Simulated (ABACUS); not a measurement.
Crystal: InP.

```
CELL_PARAMETERS angstrom
4.16811 0.00000 0.00000
-2.08406 3.60969 0.00000
0.00000 0.00000 6.83999
ATOMIC_POSITIONS crystal
In 0.33333 0.66667 0.00020
In 0.66667 0.33333 0.50020
P 0.33333 0.66667 0.37480
P 0.66667 0.33333 0.87480
```

Measurements of this composition are mostly on another form, of space group No. 216.

Base run:

- Program: ABACUS 3.10.1
- Functional: PBEsol
- Potentials or basis: SG15 ONCV 1.2 PBE
- Cutoff: 1361 eV
- Density cutoff: 5442 eV
- Basis: DZP LCAO (the cutoffs set its grid)
- k mesh: 7 × 7 × 4
- Occupations: fermi-dirac, width 0.05 eV
- Spin: no spin polarisation

Its results: band gap on the k mesh 0.67 eV, direct; pressure 0.5 GPa.

Problem. After a change of settings the same cell gave: band gap on the k mesh 0.80 eV, direct; pressure 4.0 GPa. Which change was it?
A. functional from PBEsol to WC
B. potentials or basis from SG15 ONCV 1.2 PBE to PseudoDojo NC SR 0.4.1 PBEsol standard; cutoff from 1361 eV to 966 eV; density cutoff from 5442 eV to 3864 eV; basis from DZP LCAO (the cutoffs set its grid) to plane waves
C. functional from PBEsol to r2SCAN
D. functional from PBEsol to revPBE

Solution. D.

revPBE binds less tightly than PBEsol, so the same cell stands under more pressure.

Caveats: the atomic orbitals were generated for these runs and aren't a published set; the potentials were made for another functional, which shifts forces and pressure; spin-orbit coupling is left out, which moves the levels of the heavy elements; the basis of atomic orbitals isn't converged, which shifts pressures, moduli and gaps.

Runs at the PBE level aren't shown here.

Run times: 6 timed runs behind this (inputs of 4 atoms) took 11 to 48 s of wall time each (median 14 s), on 4 MPI ranks of Intel Xeon 6975P-C (Granite Rapids) or Intel Xeon Platinum 8375C (Ice Lake). For example: WC single point, 14 s; PBEsol single point (2 runs), 11 to 17 s each; revPBE single point, 15 s; r2SCAN single point, 48 s. The times give a sense of scale, and aren't a controlled comparison. The hosts were shared, so the times are rough.
